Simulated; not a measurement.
## CoPd3: band structure with r2SCAN

Crystal: CoPd3.

```
Pd Co
1.0
     3.85037    0.00000    0.00000
     0.00000    3.85037    0.00000
     0.00000    0.00000    3.85037
Pd Co
3 1
Cartesian
  1.9252 1.9252 0.0000
  1.9252 0.0000 1.9252
  0.0000 1.9252 1.9252
  0.0000 0.0000 0.0000
```

The cell comes from a database or a generator and needn't be the stable form of this composition.

```yaml
Program: an electronic-structure code
Task: band structure
Functional: r2SCAN
Potentials_or_basis: all-electron LAPW, scalar-relativistic
Cutoff: 254 eV (chosen from the basis error)
Basis_error_allowed: 0.002 eV/atom
k_mesh: 7 × 7 × 7
Occupations: fermi-dirac, width 0.05 eV
Spin: collinear spin, ferromagnetic start
Starting_moments: "[0.0, 0.0, 0.0, 2.0] μB"
```

```yaml
Pressure: -0.5 GPa
Band_gap_along_the_path: none (metal or under the smearing width)
Net_moment: 3.07 μB per cell
Absolute_moment: 3.47 μB per cell
Site_moments: Pd +0.30; Co +2.28 μB
```

Levels at the corners of the path, in eV from the Fermi level:
Spin up:
```
point  band 50  band 51  band 52  band 53  band 54  band 55
    Γ    -0.03    -0.03    -0.03     2.99     2.99     2.99
    X    -1.61    -1.39    -0.96    -0.02     8.33     8.33
    M    -1.70    -1.60     0.85     1.22     2.12     2.12
    Γ    -0.03    -0.03    -0.03     2.99     2.99     2.99
    R    -0.33    -0.33     0.46     0.46     0.46     1.28
    X    -1.61    -1.39    -0.96    -0.02     8.33     8.33
```
Spin down:
| point | band 47 | band 48 | band 49 | band 50 | band 51 | band 52 |
| --- | --- | --- | --- | --- | --- | --- |
| Γ | 0.50 | 0.50 | 0.50 | 1.61 | 1.61 | 1.61 |
| X | -0.99 | -0.74 | -0.55 | 0.42 | 0.42 | 0.51 |
| M | -1.26 | -1.22 | -1.15 | 0.62 | 0.62 | 1.82 |
| Γ | 0.50 | 0.50 | 0.50 | 1.61 | 1.61 | 1.61 |
| R | 0.09 | 0.09 | 0.43 | 0.43 | 0.43 | 1.12 |
| X | -0.99 | -0.74 | -0.55 | 0.42 | 0.42 | 0.51 |

Wall time 91 s on 4 threads of Arm Neoverse V2, with other jobs on the host, peak memory 2.2 GiB.
